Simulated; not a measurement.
# MnSe: the effect of functional

Crystal: MnSe.

```
CELL_PARAMETERS angstrom
0.00000 2.94829 2.94829
2.94829 0.00000 2.94829
2.94829 2.94829 0.00000
ATOMIC_POSITIONS crystal
Se 0.75000 0.75000 0.75000
Mn 0.00000 0.00000 0.00000
```

The cell isn't the ideal one: volume scaled by 1.04.

Alike in all runs:

```yaml
Program: an electronic-structure code
Task: single point
Potentials_or_basis: built-in PAW
k_mesh: 8 × 8 × 8
Occupations: fermi-dirac, width 0.05 eV
Spin: collinear spin, ferromagnetic start
Starting_moments: "[0.0, 4.0] μB"
```

Question: One run gave: gap on the mesh 0.75 eV; pressure 0.8 GPa; moment 5.00 μB. Which functional did it use?
A. r2SCAN
B. PBEsol
C. LDA

Answer: A.

```tsv
functional	cutoff	gap on the mesh (eV)	pressure (GPa)	moment (μB)
LDA	420 eV (not typed: the program's choice for these potentials)	none	-4.5	4.87
PBEsol	420 eV (not typed: the program's choice for these potentials)	none	-1.9	4.94
r2SCAN	500 eV (not typed: the program's choice for these potentials)	0.75	0.8	5.00
```

Caveats: a cell with one magnetic atom can't hold antiferromagnetic order, which such compounds often take; the PAW data sets come from PBE, with cores solved anew for the run's functional, which leaves a small shift of forces and pressure; semilocal functionals often make such compounds metallic where correlation or magnetic order opens a gap, which also shifts bond lengths (some runs); the magnetic or orbital state may not be the lowest (some runs).

A k mesh can miss the band edges.

A gap of «none» marks a metal or a gap under the smearing width.

Runs at the PBE level aren't shown here.

Wall time of the runs with 2 atoms in the input: PBEsol single point, 5.2 s; LDA single point, 6.7 s; r2SCAN single point, 15 s. They ran on 2 threads of Arm Neoverse V1. Launch command: `dft run input.yaml --threads 2 --pin off --max-ram 5632MiB --backend cpu --events-out ev --progress --plain --runs-dir out`. This isn't a like-for-like benchmark. The hosts were shared, so the times are rough. The program was a development build.
